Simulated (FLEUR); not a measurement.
# InRh (Pm-3m) in FLEUR: a series of runs

The runs below take InRh through equation of state, with PBE.

Program: FLEUR MaX-R8.1 (later development tree). These are calculated values, not measurements. Logs are shortened: lines on timing, memory, paths and dates and some standing lists are left out, and cuts for length are marked.

## 1. The structure

It takes space group Pm-3m (No. 221, cubic). The conventional cell has a = 3.196 Å, b = 3.196 Å, c = 3.196 Å, α = 90.00°, β = 90.00°, γ = 90.00°. Around In (site symmetry m-3m) lie 8 Rh at 2.77 Å. Rh (site symmetry m-3m) is surrounded by 8 In at 2.77 Å.

## 2. Equation of state, PBE, 15.34 Å³/atom (volume scaled by 0.94)

The input, inp.xml:

```xml
<?xml version="1.0" encoding="UTF-8" standalone="no"?>
<fleurInput fleurInputVersion="0.39">
   <comment>
      InRh                                                                                                
   </comment>
   <calculationSetup>
      <cutoffs Kmax="4.39" Gmax="13.6" GmaxXC="13.6" numbands="0"/>
      <scfLoop itmax="60" minDistance="0.00001" maxIterBroyd="15" imix="Anderson" alpha="0.05" precondParam="0.0" spinf="2.0" sdNocoIR="T"/>
      <coreElectrons ctail="T" frcor="F" kcrel="0" coretail_lmax="0"/>
      <xcFunctional name="pbe" relativisticCorrections="F"/>
      <magnetism jspins="1"/>
      <soc l_soc="F" theta="0.0" phi="0.0" spav="F"/>
      <expertModes spex="0" secvar="F"/>
      <geometryOptimization l_f="F" forcealpha="1.0" forcemix="BFGS" epsdisp="0.0005" epsforce="0.0002"/>
      <ldaU l_linMix="F" mixParam="0.05" spinf="1.0"/>
   </calculationSetup>
   <cell>
      <bzIntegration valenceElectrons="38.0" mode="hist" fermiSmearingEnergy="0.00183747">
         <kPointListSelection listName="default-1"/>
         <!-- k-points included here -->
         <xi:include xmlns:xi="http://www.w3.org/2001/XInclude" href="kpts.xml"> </xi:include>
      </bzIntegration>
      <!-- symmetry operations included here -->
      <xi:include xmlns:xi="http://www.w3.org/2001/XInclude" href="sym.xml"> </xi:include>
      <bulkLattice scale="0.9795861087">
         <bravaisMatrix>
            <row-1>    6.0395646942215997     0.0000000000000000     0.0000000000000000</row-1>
            <row-2>    0.0000000000000000     6.0395646942215997     0.0000000000000000</row-2>
            <row-3>    0.0000000000000000     0.0000000000000000     6.0395646942215997</row-3>
         </bravaisMatrix>
      </bulkLattice>
   </cell>
   <atomSpecies>
      <species name="Indium (In)" element="In" atomicNumber="49">
         <mtSphere radius="2.23" gridPoints="757" logIncrement="0.017"/>
         <atomicCutoffs lmax="9" lnonsphr="9"/>
         <electronConfig flipSpins="F">
            <coreConfig>(1s1/2) (2s1/2) (2p1/2) (2p3/2) (3s1/2) (3p1/2) (3p3/2) (3d3/2) (3d5/2)</coreConfig>
            <valenceConfig>(4s1/2) (4p1/2) (4p3/2) (5s1/2) (4d3/2) (4d5/2) (5p1/2) (5p3/2)</valenceConfig>
            <stateOccupation state="(5p1/2)" spinUp="0.166667" spinDown="0.166667"/>
            <stateOccupation state="(5p3/2)" spinUp="0.333333" spinDown="0.333333"/>
         </electronConfig>
         <energyParameters s="5" p="5" d="4" f="4"/>
         <lo type="SCLO" l="0" n="4" eDeriv="0"/>
         <lo type="SCLO" l="1" n="4" eDeriv="0"/>
         <lo type="SCLO" l="1" n="4" eDeriv="1"/>
         <lo type="SCLO" l="2" n="4" eDeriv="2"/>
         <lo type="SCLO" l="3" n="4" eDeriv="2"/>
      </species>
      <species name="Rhodium (Rh)" element="Rh" atomicNumber="45">
         <mtSphere radius="2.47" gridPoints="843" logIncrement="0.015"/>
         <atomicCutoffs lmax="10" lnonsphr="10"/>
         <electronConfig flipSpins="F">
            <coreConfig>(1s1/2) (2s1/2) (2p1/2) (2p3/2) (3s1/2) (3p1/2) (3p3/2) (3d3/2) (3d5/2)</coreConfig>
            <valenceConfig>(4s1/2) (4p1/2) (4p3/2) (5s1/2) (4d3/2) (4d5/2)</valenceConfig>
            <stateOccupation state="(5s1/2)" spinUp="0.500000" spinDown="0.500000"/>
            <stateOccupation state="(4d3/2)" spinUp="1.600000" spinDown="1.600000"/>
            <stateOccupation state="(4d5/2)" spinUp="2.400000" spinDown="2.400000"/>
         </electronConfig>
         <energyParameters s="5" p="5" d="4" f="4"/>
         <lo type="SCLO" l="0" n="4" eDeriv="0"/>
         <lo type="SCLO" l="1" n="4" eDeriv="0"/>
         <lo type="SCLO" l="1" n="4" eDeriv="1"/>
         <lo type="SCLO" l="2" n="4" eDeriv="2"/>
         <lo type="SCLO" l="3" n="4" eDeriv="2"/>
      </species>
   </atomSpecies>
   <atomGroups>
      <atomGroup species="Indium (In)">
         <relPos label="                   1">1.000/2.000 1.000/2.000 1.000/2.000</relPos>
         <force calculate="T" relaxXYZ="TTT"/>
      </atomGroup>
      <atomGroup species="Rhodium (Rh)">
         <relPos label="                   2">.0000000000 .0000000000 .0000000000</relPos>
         <force calculate="T" relaxXYZ="TTT"/>
      </atomGroup>
   </atomGroups>
   <output dos="F" band="F" slice="F">
      <checks vchk="F" cdinf="F"/>
      <bandDOS minEnergy="-.5*Htr" maxEnergy="0.5*Htr" sigma="0.015" storeEVData="T"/>
      <vacuumDOS vacdos="F" integ="F" star="F" nstars="0" locx1="0.0" locy1="0.0" locx2="0.0" locy2="0.0" nstm="0" tworkf="0.0"/>
      <unfoldingBand unfoldBand="F" supercellX="1" supercellY="1" supercellZ="1"/>
      <plotting iplot="0" polar="F">
         <plot TwoD="T" vec1="  1.0  0.0  0.0" vec2="  0.0  1.0  0.0" vec3="  0.0  0.0  1.0" zero="  0.0  0.0  0.0" file="plot"/>
      </plotting>
      <chargeDensitySlicing numkpt="0" minEigenval="0.0" maxEigenval="0.0" nnne="0" pallst="F"/>
      <specialOutput eonly="F"/>
      <moessbauerParams electricFieldGradient="T" isomerShift="T" coreHyperfine="T" valenceHyperfine="T"/>
      <magneticCircularDichroism mcd="F" energyLo="-10.0" energyUp="0.0"/>
   </output>
  <!-- We include the file relax.xml here to enable relaxations (see documentation) -->
  <xi:include xmlns:xi="http://www.w3.org/2001/XInclude" href="relax.xml"> <xi:fallback/> </xi:include>
</fleurInput>
```

Potentials or basis: all-electron, FLAPW.

Started as:

```console
> inpgen -f crystal.txt -profile fastHighL
> # inp.xml edited to the form shown
> fleur_MPI
```

What it wrote:

```text
Welcome to FLEUR        (www.flapw.de)
      MaX-Release 8.1          (www.max-centre.eu)

 ========== k-point set info ==========
 Selected k-point list: default-1
 k-point list type: mesh
 8 x 8 x 8
 Number of k points: 35

 ------------Calculation Setup---------------------------
 Number of MPI-tasks      :            1
 Number of PE/node        :            1
 Number of OMP-threads    :            1
 Most efficient MPI parallelization for:
           1           5           7          35
 Additional eigenvalue parallelization possible
 Number of basis functions:          375
 Approximate size of matrices (H+S) per k-point:         0.002 GB
 --------------------------------------------------------
 Iteration:     1   Distance:       8.07187665 me/bohr^3
 Iteration:     2   Distance:       7.33878353 me/bohr^3
 Iteration:     3   Distance:       3.62981955 me/bohr^3
 Iteration:     4   Distance:       1.65944151 me/bohr^3
 Iteration:     5   Distance:       2.39269530 me/bohr^3
 Iteration:     6   Distance:       0.43035769 me/bohr^3
 Iteration:     7   Distance:       0.13210305 me/bohr^3
 Iteration:     8   Distance:       0.07371422 me/bohr^3
 Iteration:     9   Distance:       0.01295894 me/bohr^3
 Iteration:    10   Distance:       0.01073234 me/bohr^3
 Iteration:    11   Distance:       0.00147920 me/bohr^3
 Iteration:    12   Distance:       0.00147401 me/bohr^3
 Iteration:    13   Distance:       0.00018395 me/bohr^3
 Iteration:    14   Distance:       0.00009776 me/bohr^3
 Iteration:    15   Distance:       0.00001473 me/bohr^3
 Iteration:    16   Distance:       0.00001290 me/bohr^3
 Iteration:    17   Distance:       0.00000569 me/bohr^3

 ********************************************************************
 Run finished successfully
 Stop message:
   all done
 ********************************************************************
```

Run time: 63 s. Hardware: 1 thread of Arm Neoverse N1, shared host; peak memory 0.07 GiB.

What came out:

```yaml
Free_energy: -290306.1873 eV
Band_gap_on_the_k_mesh: none (metal or under the smearing width)
Valence_electrons_inside_the_program's_atomic_spheres: In 18.60; Rh 15.90 (radii In 2.23, Rh 2.47 bohr)
```

## 3. Equation of state, PBE, 15.67 Å³/atom (volume scaled by 0.96)

Changes to inp.xml since step 2:

```diff
@@ -24,3 +24,3 @@
       <xi:include xmlns:xi="http://www.w3.org/2001/XInclude" href="sym.xml"> </xi:include>
-      <bulkLattice scale="0.9795861087">
+      <bulkLattice scale="0.9864848297">
          <bravaisMatrix>
```

Potentials or basis: all-electron, FLAPW.

Started as:

```console
> inpgen -f crystal.txt -profile fastHighL
> # inp.xml edited to the form shown
> fleur_MPI
```

It took 65 s on 1 thread of Arm Neoverse N1, shared host; peak memory 0.07 GiB.

The run converged. Its results:

| Item | Value |
| --- | --- |
| Free energy | -290306.2567 eV |
| Band gap on the k mesh | none (metal or under the smearing width) |
| Valence electrons inside the program's atomic spheres | In 18.58; Rh 15.86 (radii In 2.23, Rh 2.47 bohr) |

## 4. Equation of state, PBE, 16.00 Å³/atom (volume scaled by 0.98)

Changes to inp.xml since step 3:

```diff
@@ -24,3 +24,3 @@
       <xi:include xmlns:xi="http://www.w3.org/2001/XInclude" href="sym.xml"> </xi:include>
-      <bulkLattice scale="0.9864848297">
+      <bulkLattice scale="0.9932883884">
          <bravaisMatrix>
```

Started as:

```console
> inpgen -f crystal.txt -profile fastHighL
> # inp.xml edited to the form shown
> fleur_MPI
```

It took 66 s on 1 thread of Arm Neoverse N1, shared host; peak memory 0.07 GiB.

Results (log left out):

```
Free energy                                           : -290306.3066 eV
Band gap on the k mesh                                : none (metal or under the smearing width)
Valence electrons inside the program's atomic spheres : In 18.57; Rh 15.83 (radii In 2.23, Rh 2.47 bohr)
```

## 5. Equation of state, PBE, 16.32 Å³/atom

Changes to inp.xml since step 4:

```diff
@@ -24,3 +24,3 @@
       <xi:include xmlns:xi="http://www.w3.org/2001/XInclude" href="sym.xml"> </xi:include>
-      <bulkLattice scale="0.9932883884">
+      <bulkLattice scale="1.0000000000">
          <bravaisMatrix>
```

Started as:

```console
> inpgen -f crystal.txt -profile fastHighL
> # inp.xml edited to the form shown
> fleur_MPI
```

It took 68 s on 1 thread of Arm Neoverse N1, shared host; peak memory 0.07 GiB.

Results (log left out):

```yaml
Free_energy: -290306.3402 eV
Band_gap_on_the_k_mesh: none (metal or under the smearing width)
Valence_electrons_inside_the_program's_atomic_spheres: In 18.55; Rh 15.80 (radii In 2.23, Rh 2.47 bohr)
```

## 6. Equation of state, PBE, 16.65 Å³/atom (volume scaled by 1.02)

Changes to inp.xml since step 5:

```diff
@@ -24,3 +24,3 @@
       <xi:include xmlns:xi="http://www.w3.org/2001/XInclude" href="sym.xml"> </xi:include>
-      <bulkLattice scale="1.0000000000">
+      <bulkLattice scale="1.0066227096">
          <bravaisMatrix>
```

Potentials or basis: all-electron, FLAPW.

Started as:

```console
> inpgen -f crystal.txt -profile fastHighL
> # inp.xml edited to the form shown
> fleur_MPI
```

It took 69 s on 1 thread of Arm Neoverse N1, shared host; peak memory 0.07 GiB.

The run converged. Its results:

```yaml
Free_energy: -290306.3586 eV
Band_gap_on_the_k_mesh: none (metal or under the smearing width)
Valence_electrons_inside_the_program's_atomic_spheres: In 18.54; Rh 15.77 (radii In 2.23, Rh 2.47 bohr)
```

## 7. Equation of state, PBE, 16.98 Å³/atom (volume scaled by 1.04)

Changes to inp.xml since step 6:

```diff
@@ -24,3 +24,3 @@
       <xi:include xmlns:xi="http://www.w3.org/2001/XInclude" href="sym.xml"> </xi:include>
-      <bulkLattice scale="1.0066227096">
+      <bulkLattice scale="1.0131594038">
          <bravaisMatrix>
```

Started as:

```console
> inpgen -f crystal.txt -profile fastHighL
> # inp.xml edited to the form shown
> fleur_MPI
```

Run time: 71 s. Hardware: 1 thread of Arm Neoverse N1, shared host; peak memory 0.07 GiB.

The run converged. Its results:

| Item | Value |
| --- | --- |
| Free energy | -290306.3641 eV |
| Band gap on the k mesh | none (metal or under the smearing width) |
| Valence electrons inside the program's atomic spheres | In 18.52; Rh 15.74 (radii In 2.23, Rh 2.47 bohr) |

## 8. Equation of state, PBE, 17.30 Å³/atom (volume scaled by 1.06)

Changes to inp.xml since step 7:

```diff
@@ -24,3 +24,3 @@
       <xi:include xmlns:xi="http://www.w3.org/2001/XInclude" href="sym.xml"> </xi:include>
-      <bulkLattice scale="1.0131594038">
+      <bulkLattice scale="1.0196128224">
          <bravaisMatrix>
```

Started as:

```console
> inpgen -f crystal.txt -profile fastHighL
> # inp.xml edited to the form shown
> fleur_MPI
```

It took 68 s on 1 thread of Arm Neoverse N1, shared host; peak memory 0.07 GiB.

Results (log left out):

* Free energy: -290306.3576 eV
* Band gap on the k mesh: none (metal or under the smearing width)
* Valence electrons inside the program's atomic spheres: In 18.51; Rh 15.71 (radii In 2.23, Rh 2.47 bohr)

## 9. Equation of state, PBE

Potentials or basis: all-electron, FLAPW.

No new run: the results of the series are fitted here.

Results:

* Equilibrium volume: 16.95 Å³/atom
* Bulk modulus: 150 GPa
* Pressure derivative of the bulk modulus: 5.3 (rough: it moves with the points fitted)

Energy against volume, from the lowest point:
```
volume (Å³/atom)  energy (meV/atom)
          15.343              88.41
          15.670              53.71
          15.996              28.74
          16.323              11.99
          16.649               2.79
          16.976               0.00
          17.302               3.28
```
